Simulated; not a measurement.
## Band alignment of van der Waals layers

Plane-wave DFT, PBE (D3 dispersion in the geometry where needed), scalar-relativistic PAW potentials, cutoff 420 eV, no spin-orbit coupling; no spin polarisation. Each layer was relaxed alone in vacuum; layers built from a prototype may never have been made or may have a lower form. Levels count down from the vacuum level.

| layer | valence top (eV) | conduction bottom (eV) |
| --- | --- | --- |
| HfS₂ (P-3m1 as a slab, built from a prototype) | 6.34 | 5.13 |
| GeSe (Pmn2_1 as a slab) | 4.48 | 3.36 |
| ZrS₂ (P-3m1 as a slab) | 6.40 | 5.30 |
| InSe (P-6m2 as a slab) | 5.99 | 4.36 |

Question: Line the vacuum levels up. What type is each pair, where do electrons and holes collect, and what gap is left across the pair?

Answer:
| pair | type | electrons | holes | highest valence top to lowest conduction bottom (eV) |
| --- | --- | --- | --- | --- |
| HfS₂ / GeSe | III (broken) | HfS₂ | GeSe | -0.65 |
| HfS₂ / ZrS₂ | II (staggered), close call | ZrS₂ | HfS₂ | 1.04 |
| HfS₂ / InSe | II (staggered) | HfS₂ | InSe | 0.86 |
| GeSe / ZrS₂ | III (broken) | ZrS₂ | GeSe | -0.82 |
| GeSe / InSe | II (staggered) | InSe | GeSe | 0.12 |
| ZrS₂ / InSe | II (staggered) | ZrS₂ | InSe | 0.69 |

Electrons fall to the conduction band that lies deepest under vacuum, holes rise to the shallowest valence band. Type II parts the carriers (detectors, tunnel transistors once the gap left is small), type I gathers them (emitters), and in type III charge moves over until a dipole builds up, so the rule fails there. It holds best for weak coupling; no stack was computed, and quasiparticle corrections widen the gap of a free layer by about 1 eV or more. That can turn type III into II. A close call has an offset or a gap across the pair under 0.1 eV in size, or puts a carrier in the layer whose edges move out most (as a rule the one with the wider gap) by a margin that the corrections can undo; such pairs can change type.

Spin-orbit coupling, left out, can lift the valence top by a tenth of an eV or more in selenides, tellurides and layers of other heavy elements.

Cost: about 9.1 core-minutes for the runs cited, on AMD EPYC 7R43 (Zen 3), Intel Xeon Platinum 8259CL (Skylake/Cascade Lake), Intel Xeon 6975P-C (Granite Rapids) (shared hosts).